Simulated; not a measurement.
Input and command of a calculation (plane waves; scalar-relativistic PAW potentials unless the input names others):

```yaml
crystal:
  lattice:
    - [3.61051776, 0.0, 0.0]
    - [0.0, 2.24279581, 2.99123466]
    - [0.0, -2.24279581, 2.99123466]
  atoms:
    - { symbol: "Y", position: [0.0, 0.0031014217, 0.0031014217] }
    - { symbol: Ni, position: [0.5, 0.6138978201, 0.6138978201] }
    - { symbol: C, position: [0.5, 0.455670626, 0.1503301323] }
    - { symbol: C, position: [0.5, 0.1503301323, 0.455670626] }
basis:
  ecutwfc: 420
kpoints:
  mp_grid: { grid: [12, 12, 12] }
hamiltonian:
  xc: pbe
scf:
  occupations: { method: gaussian, width: 0.1 }
output:
  forces: true
  eigenvalues: true
  stress: true
accuracy: high
```

```bash
dft run input.yaml --threads 1 --pin off --max-ram 2560MiB --backend cpu --events-out ev --progress --plain --runs-dir out
```

Abridged log:
```
Pseudopotentials: kind: paw
Pseudopotential: Y, paw, valence charge 11, recommended cutoff 420 eV (normal)
Pseudopotential: Ni, paw, valence charge 18, recommended cutoff 420 eV (normal)
Pseudopotential: C, paw, valence charge 4, recommended cutoff 420 eV (normal)
Functional definition: PBE
Crystal: 4 atoms, lattice volume = 48.444 Å³
Basis set: ecut = 420 eV, 955 PW (Γ), exchange–correlation on 60×60×60 points (8 copies of the dense FFT grid, shifted against one another)
Bands: 23, of which v1, the nominal top of the filled ones, is band 19 counted from 1 (18 counted from 0)
Symmetry: 4 space group operations
Space group: Amm2 (ITA 38), of the structure as read, at distance tolerance 3.6e-5 Å
k-points: 301 of 1728 (time reversal used)
Initial density: superposition of atomic densities (neutral atoms: chi_scale 0, normalization atom), corrected by the library's trained network
Initial wavefunctions: pseudopotential atomic-orbital guess
Functional: x = pbe(κ = 0.804, μ = 0.21951497), c = pbe(β = 0.06672455)
SCF iter   1: F=—  HF=-10191.659553 eV  |F-HF|=—  |Δ(HF+E_count)|=         —  Δρ=5.86e-3  dr2=1.17e-2  ethr=1.77e-3  ⟨swp⟩=5.4  Hψ=27062  notcnv=0
SCF iter   2: F=—  HF=-10191.659971 eV  |F-HF|=—  |Δ(HF+E_count)|=   4.18e-4  Δρ=2.99e-3  dr2=3.95e-3  ethr=3.17e-5  ⟨swp⟩=1.9  Hψ=11228  notcnv=0
SCF iter   3: F=—  HF=-10191.659605 eV  |F-HF|=—  |Δ(HF+E_count)|=   3.66e-4  Δρ=7.30e-4  dr2=4.15e-4  ethr=1.07e-5  ⟨swp⟩=2.4  Hψ=9926  notcnv=0
SCF iter   4: F=—  HF=-10191.659535 eV  |F-HF|=—  |Δ(HF+E_count)|=   7.00e-5  Δρ=4.15e-4  dr2=6.43e-5  ethr=1.12e-6  ⟨swp⟩=2.7  Hψ=10927  notcnv=0
SCF iter   5: F=—  HF=-10191.659524 eV  |F-HF|=—  |Δ(HF+E_count)|=   1.13e-5  Δρ=1.24e-4  dr2=6.09e-6  ethr=1.74e-7  ⟨swp⟩=2.6  Hψ=11304  notcnv=0
SCF iter   6: F=—  HF=-10191.659523 eV  |F-HF|=—  |Δ(HF+E_count)|=   2.73e-7  Δρ=3.34e-5  dr2=7.38e-7  ethr=1.65e-8  ⟨swp⟩=2.4  Hψ=9252  notcnv=0
SCF iter   7: F=-10191.659523 eV  HF=-10191.659523 eV  |F-HF|=1.54e-8  |Δ(HF+E_count)|=   1.19e-8  Δρ=1.15e-5  dr2=6.76e-8  ethr=2.70e-10  ⟨swp⟩=4.0  Hψ=30867  notcnv=0
SCF iter   8: F=—  HF=-10191.659523 eV  |F-HF|=—  |Δ(HF+E_count)|=  5.77e-10  Δρ=5.79e-6  dr2=1.68e-8  ethr=1.83e-10  ⟨swp⟩=2.2  Hψ=11557  notcnv=0
SCF iter   9: F=—  HF=-10191.659523 eV  |F-HF|=—  |Δ(HF+E_count)|=  3.75e-10  Δρ=1.15e-6  dr2=5.87e-10  ethr=4.53e-11  ⟨swp⟩=2.1  Hψ=9079  notcnv=0
SCF iter  10: F=—  HF=-10191.659523 eV  |F-HF|=—  |Δ(HF+E_count)|=  1.64e-11  Δρ=3.66e-7  dr2=6.71e-11  ethr=1.59e-12  ⟨swp⟩=2.3  Hψ=11844  notcnv=0
SCF iter  11: F=-10191.659523 eV  HF=-10191.659523 eV  |F-HF|=0.00e0  |Δ(HF+E_count)|=  3.64e-12  Δρ=1.01e-7  dr2=5.99e-12  ethr=1.00e-12  ⟨swp⟩=4.4  Hψ=25171  notcnv=0
SCF 1 converged in 11 iterations: F = -10191.659523 eV  dr2 = 5.99e-12
SCF converged after 11 iterations
Free energy (F): -10191.659523 eV
Harris-Foulkes:  -10191.659523 eV  (|F-HF|=0.00e0)
Internal energy: -10191.653109 eV  (E = F + TS)
E sigma→0 (E₀):  -10191.656316 eV
Entropy (-TS):   -0.006415 eV (-1.604 meV/atom)
Fermi energy:    14.005950 eV
--- Forces (eV/Å), atoms counted from 1 ---
  atom   1  Y      0.00000000     0.00000000     0.00151215
  atom   2  Ni     0.00000000     0.00000000    -0.00005778
  atom   3  C      0.00000000    -0.00626003    -0.00072703
  atom   4  C      0.00000000     0.00626003    -0.00072703
--- Stress (GPa, compression-positive) ---
        0.767607       0.000000       0.000000
        0.000000       3.223226       0.000000
        0.000000       0.000000       2.239489
  P = ⅓ Tr σ = 2.0768 GPa (20.768 kbar)
```

Apart from outputs, empty bands and the relaxation, which only the reference makes, the input differs from a reference run on usual settings in accuracy: not typed → "high". The reference, at the same geometry, ended its own course with pressure 2.08 GPa, largest force 0.006 eV/Å, no gap on the mesh. This run converged in 11 SCF iterations with an energy at zero smearing within 0.01 meV/atom of the reference's, pressure 2.08 GPa, largest force 0.006 eV/Å, no gap on the mesh.

The run took 38 s on 1 thread of Arm Neoverse V2, with other jobs on the host, peak memory 0.57 GiB.